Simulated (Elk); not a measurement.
# A series in volume per atom on Mg

All-electron APW+lo DFT of a crystal at fixed atoms; charges and moments inside the muffin-tin spheres and between them, moments signed along the start. The results are calculated, by Elk 11.2.3 patched.

Cell of the first row (space group Im-3m, No. 229):
```
cell vectors (Å)
  -1.4464     1.4464     1.4464
   1.4464    -1.4464     1.4464
   1.4464     1.4464    -1.4464
atoms (fractions of the cell vectors)
Mg  0.00000  0.00000  0.00000
```

Settings of every row: method all-electron APW+lo; functional PBE; relativity scalar; k mesh 16x16x16; filling fermi-dirac; smearing width 0.0816 eV; radius times cutoff 8; density cutoff 16 1/bohr; wave l max 10; potential l max 7; inner l max 3; radial mesh scale 2; empty states per atom 8; radial step 4; loop limit 120; point nuclei yes; added local orbitals Mg d.

Atom:
```
element  start moment (sign of the seed field)  sphere radius (Å)
     Mg                                      0             1.1642
```

Limits: cell far from its zero-pressure volume.

```
row  volume per atom (Å³)  interstitial charge (electrons)
  1                12.103                           1.1016
  2                 12.36                           1.1241
  3                12.618                           1.1454
  4                12.747                           1.1556
  5                12.875                           1.1656
  6                13.004                           1.1753
  7                13.133                           1.1848
  8                 13.39                                ?
  9                13.648                           1.2204
```

Question: what interstitial charge should row 8 give?

Worked fit of interstitial charge. Take t = volume per atom − 13, in Å³. The shown rows have t = -0.897, -0.64, -0.382, -0.253, -0.125, 0.004, 0.133, 0.648. Least squares give interstitial charge = 1.17506 + 0.07489 × t − 0.00769 × t² electrons; a straight line predicts inner rows, each left out in turn, worse (root mean square 0.0014 against 9.4e-05 electrons). The rows lie off it by -0.0001, 0.0001, 0.0001, 0.0000, 0.0000, -0.0001, -0.0001, 0.0000. The withheld row has t = 0.39, so the fit gives 1.17506 + 0.07489 × (0.39) − 0.00769 × (0.39)² = 1.2031 electrons.

The calculation gave 1.2031 electrons. The fit meets it to the printed digit.

Run times: 8 timed runs behind this took 18 to 19 s of wall time each (median 19 s), on one thread of Arm Neoverse N1. Launch command: `OMP_NUM_THREADS=1 elk`. The hosts were shared with other jobs.
